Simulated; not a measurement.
## Phonons of ZrCl (R-3m)

```xyz
4
Lattice="1.6956 0.9789 9.3569 -1.6956 0.9789 9.3569 0.0000 -1.9579 9.3569" Properties=species:S:1:pos:R:3 pbc="T T T"
Zr    0.0000    0.0000    3.4887
Zr    0.0000    0.0000   24.5819
Cl    0.0000    0.0000   11.1255
Cl    0.0000    0.0000   16.9451
```

Unless marked otherwise, the numbers come from PBEsol, all-electron LAPW, scalar-relativistic. k mesh 12×12×12, Fermi-Dirac smearing of 0.100 eV, basis error target 1 meV/atom. The cell was relaxed by PAW under this functional, which moved its volume by +4 % from the database entry's.

Atoms are displaced by 0.01 Å in the primitive cell, which gives the zone-centre modes alone. Negative values stand for unstable modes.

Question: Is the structure dynamically stable at these wave vectors?

Answer: Yes, no mode is unstable there; wave vectors off this mesh aren't tested.

Question: How do the optical zone-centre modes decompose, and which are active?

Answer: Point group -3m: Γ_opt = 2Eg + 2A1g + Eu + A2u.

```
label    meV  activity     mostly
   Eg  10.17     Raman  Zr (64 %)
  A1g  20.10     Raman  Zr (53 %)
   Eu  25.27        IR  Cl (72 %)
   Eg  25.30     Raman  Cl (64 %)
  A2u  35.76        IR  Cl (72 %)
  A1g  38.08     Raman  Cl (53 %)
```

In a metal the activity is that of symmetry alone; free carriers screen the infrared modes.

Question: How well do frozen-core PAW files reproduce these all-electron values?

Answer: With a cutoff of 420 eV and displacements of 0.0025 Å, the r.m.s. difference over the modes is 0.1 cm⁻¹; the largest difference is 307.0 (PAW) against 307.1 cm⁻¹ (LAPW).

Known limits: responses of metals move with mesh and smearing; no dispersion correction, so the spacing and stiffness between layers or molecules are poor; zone-boundary modes aren't tested; the frozen-core PAW files of the compared runs were fitted under PBE, their cores solved anew for this functional.

Of two timed runs behind this (PBEsol phonon), the shorter needed 4.6 min of wall time and the longer 43 min, on one thread of Arm Neoverse V2. Launch command: `dft run input.yaml --threads 1 --pin off --max-ram 3072MiB --backend cpu --events-out ev --progress --plain --runs-dir out`. The hosts were shared with other jobs. The program was a development build.
